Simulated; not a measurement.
Input and command of a calculation (plane waves; scalar-relativistic PAW potentials unless the input names others):

```yaml
crystal:
  lattice:
    - [0.0, -3.3202500371, 0.0]
    - [-3.3202500371, 0.0, 0.0]
    - [0.0, 0.0, -11.2903878865]
  atoms:
    - { symbol: Nb, position: [0.0, -0.0035873441, 0.2498125512] }
    - { symbol: Nb, position: [0.5, 0.4964126559, 0.7498125512] }
    - { symbol: Nb, position: [0.0, 0.5203897897, 0.4998125512] }
    - { symbol: Nb, position: [0.5, 0.0203897897, 0.9998125512] }
    - { symbol: P, position: [0.0, 0.0060724053, 0.6675588738] }
    - { symbol: P, position: [0.5, 0.5060724053, 0.1675588738] }
    - { symbol: P, position: [0.5, 0.9435283494, 0.4175588738] }
    - { symbol: P, position: [0.0, 0.4435283494, 0.9175588738] }
basis:
  ecutwfc: 420
kpoints:
  mp_grid: { grid: [14, 14, 4] }
hamiltonian:
  xc: pbesol
scf:
  occupations: { method: methfessel_paxton, width: 1.0 }
  max_iter: 80
output:
  forces: true
  eigenvalues: true
  stress: true
```

```bash
dft run input.yaml --threads 2 --pin off --max-ram 5120MiB --backend cpu --events-out ev --progress --plain --runs-dir out
```

Abridged log:
```
band count auto-derived: 51 (N_el = 72.0; filled up to band 36; 44 by the electrons, moments and atoms)
Pseudopotentials: kind: paw
Pseudopotential: Nb, paw, valence charge 13, recommended cutoff 420 eV (normal)
Pseudopotential: P, paw, valence charge 5, recommended cutoff 420 eV (normal)
Functional definition: PBEsol
Crystal: 8 atoms, lattice volume = 124.466 Å³
Basis set: ecut = 420 eV, 2477 PW (Γ), exchange–correlation on 48×48×160 points (8 copies of the dense FFT grid, shifted against one another)
Bands: 51, of which v1, the nominal top of the filled ones, is band 36 counted from 1 (35 counted from 0)
Symmetry: 4 space group operations
Space group: Cm (ITA 8), of the structure as read, at distance tolerance 5.0e-5 Å
k-points: 240 of 784 (time reversal used)
Initial density: superposition of atomic densities (neutral atoms: chi_scale 0, normalization atom), corrected by the library's trained network
Initial wavefunctions: pseudopotential atomic-orbital guess
Functional: x = pbesol(κ = 0.804, μ = 0.12345679), c = pbesol(β = 0.046)
SCF iter   1: F=—  HF=-20950.012446 eV  |F-HF|=—  |Δ(HF+E_count)|=         —  Δρ=7.69e-3  dr2=4.23e-2  ethr=1.77e-3  ⟨swp⟩=6.2  Hψ=51229  notcnv=0
SCF iter   2: F=—  HF=-20950.008209 eV  |F-HF|=—  |Δ(HF+E_count)|=   4.24e-3  S|Δr|=    0.00e0  Δρ=4.44e-3  dr2=1.48e-2  ethr=5.87e-5  ⟨swp⟩=1.0  Hψ=14160  notcnv=0
SCF iter   3: F=—  HF=-20950.006673 eV  |F-HF|=—  |Δ(HF+E_count)|=   1.54e-3  S|Δr|=    0.00e0  Δρ=4.54e-4  dr2=2.75e-4  ethr=2.05e-5  ⟨swp⟩=2.7  Hψ=19430  notcnv=0
SCF iter   4: F=—  HF=-20950.006621 eV  |F-HF|=—  |Δ(HF+E_count)|=   5.25e-5  S|Δr|=    0.00e0  Δρ=9.05e-5  dr2=1.08e-5  ethr=3.82e-7  ⟨swp⟩=2.8  Hψ=21542  notcnv=0
SCF iter   5: F=—  HF=-20950.006607 eV  |F-HF|=—  |Δ(HF+E_count)|=   1.37e-5  S|Δr|=    0.00e0  Δρ=2.41e-5  dr2=7.15e-7  ethr=1.50e-8  ⟨swp⟩=2.5  Hψ=20136  notcnv=0
SCF iter   6: F=-20950.006607 eV  HF=-20950.006607 eV  |F-HF|=6.01e-9  |Δ(HF+E_count)|=   1.22e-7  S|Δr|=    0.00e0  Δρ=4.41e-6  dr2=2.52e-8  ethr=1.39e-10  ⟨swp⟩=6.6  Hψ=47267  notcnv=0
SCF 1 converged in 6 iterations: F = -20950.006607 eV  dr2 = 2.52e-8
SCF converged after 6 iterations
Stability not checked: this state was not tested for a lower state beside it, because cold or Methfessel-Paxton smearing, or corrected tetrahedra, fill the levels in a way that the test cannot read (fill_not_monotonic; see scf.lower_state_search)
Free energy (F): -20950.006607 eV
Harris-Foulkes:  -20950.006607 eV  (|F-HF|=6.01e-9)
Internal energy: -20950.293735 eV  (E = F + TS)
E sigma→0 (E₀):  -20950.078389 eV
Entropy (-TS):   0.287128 eV (35.891 meV/atom)
Fermi energy:    15.408486 eV
Step filling:    the computed levels leave a gap of 0.0000 eV = 0.0 smearing widths at the electron count; against every level under it full and every level over it empty, smearing changes F+E_penalty+E_count by +181.965 meV and its σ→0 estimate by +110.183 meV
--- Forces (eV/Å), atoms counted from 1 ---
  atom   1  Nb    -0.40466333     0.00000000    -0.15175742
  atom   2  Nb    -0.40466333     0.00000000    -0.15175742
  atom   3  Nb     2.55692768     0.00000000    -0.44457696
  atom   4  Nb     2.55692768     0.00000000    -0.44457696
  atom   5  P      0.19715411     0.00000000     0.00894495
  atom   6  P      0.19715411     0.00000000     0.00894495
  atom   7  P     -2.34941934     0.00000000     0.58739508
  atom   8  P     -2.34941934     0.00000000     0.58739508
--- Stress (GPa, compression-positive) ---
        0.758471       0.000000      -2.459067
        0.000000       3.752345       0.000000
       -2.459067       0.000000       1.304581
  P = ⅓ Tr σ = 1.9385 GPa (19.385 kbar)
```

**Question.** What should be changed?

**Answer.** The fault is a smearing of electronvolts (scf.occupations: {"method": "gaussian", "width": 0.15} → {"method": "methfessel_paxton", "width": 1.0}, the first being the value of the sound run). Setting it back cures it. The run converged all the same, with an energy at zero smearing 13.68 meV/atom above the reference's, pressure 1.94 GPa, largest force 2.595 eV/Å, no gap on the mesh, so convergence alone doesn't show that an input is right. A reference run from the same start on usual settings converged with pressure 2.21 GPa, largest force 2.624 eV/Å, no gap on the mesh.

The run took 26 s on 2 threads of Intel(R) Xeon(R) 6975P-C (Granite Rapids), with other jobs on the host, peak memory 1.2 GiB.